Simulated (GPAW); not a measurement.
Wanted: an ASE script for a GPAW 26.7.0 run.

```yaml
Task: relaxation of cell and atoms
Functional: PBEsol
Dispersion: D3(BJ)
Potentials_or_basis: PAW data sets generated in the run's folder for this functional
Cutoff: 600 eV
Basis: pw
k_mesh: 5 × 5 × 6
Occupations: fermi-dirac, width 0.05 eV
Spin: no spin polarisation
Maxiter: 150
Optimizer: BFGS
Fmax: 0.02 eV/Å
Max_steps: 60
Convergence: density=1e-05 forces=0.0001
```

Hf:

```xyz
3
Lattice="4.9623 0.0000 0.0000 -2.4812 4.2975 0.0000 0.0000 0.0000 3.0862" Properties=species:S:1:pos:R:3 pbc="T T T"
Hf    0.0000    0.0000    0.0000
Hf    0.0000    2.8650    1.5431
Hf    2.4812    1.4325    1.5431
```

This isn't the form of Hf at room conditions, which is hcp.

One way to write it, as run:

run.py

```python
from ase import Atoms
from ase.calculators.mixing import SumCalculator
from ase.filters import FrechetCellFilter
from ase.io import write
from ase.optimize import BFGS
from dftd3.ase import DFTD3
from gpaw import GPAW, PW, setup_paths

setup_paths.insert(0, '.')

atoms = Atoms(['Hf', 'Hf', 'Hf'],
              cell=[[4.962329544, 0.0, 0.0],
                    [-2.481164772, 4.297503447, 0.0],
                    [0.0, 0.0, 3.08623225]],
              scaled_positions=[[0.0, 0.0, 0.0],
                                [0.3333333333, 0.6666666667, 0.5],
                                [0.6666666667, 0.3333333333, 0.5]],
              pbc=True)

calc = GPAW(mode=PW(600),
            xc='PBEsol',
            kpts={'size': (5, 5, 6), 'gamma': True},
            occupations={'name': 'fermi-dirac', 'width': 0.05},
            nbands=34,
            convergence={'density': 1e-05, 'forces': 0.0001},
            maxiter=150,
            txt='gpaw.txt')
atoms.calc = SumCalculator([calc, DFTD3(method='pbesol', damping='d3bj')])
opt = BFGS(FrechetCellFilter(atoms), trajectory='relax.traj', logfile='-')
done = opt.run(fmax=0.02, steps=60)
calc.write('gs.gpw')
write('result.traj', atoms)
print('Converged:', done)
print('Cell:', atoms.cell.cellpar().round(4))
print('Volume:', round(atoms.get_volume(), 4))
print(atoms.get_scaled_positions().round(5))
```

Potentials or basis: PAW data sets generated in the run's folder for this functional, pw.

Command:

```bash
$ gpaw-setup -f PBEsol Hf
$ OMP_NUM_THREADS=1 python run.py
```

Results of the run:

```yaml
Relaxed_volume: 20.73 Å³/atom
Relaxed_cell: a = 4.868 Å, b = 4.868 Å, c = 3.030 Å, α = 90.00°, β = 90.00°, γ = 120.00°
Space_group_after_relaxing_to_0.05_Å: P6/mmm (No. 191)
Energy_gained_by_relaxing: 24.9 meV/atom
Ionic_steps: 5
Pressure_after_relaxing: 0.0 GPa
Band_gap_on_the_k_mesh: none (metal or under the smearing width)
Dispersion_energy_per_atom: -0.553 eV
```

Caveat: the real-space grid changes only in steps as the cell moves; pairwise dispersion overbinds metals, which lowers pressure and volume.

It took 2.3 min on 1 thread of Arm Neoverse V1 (shared host), peak memory 0.25 GiB.
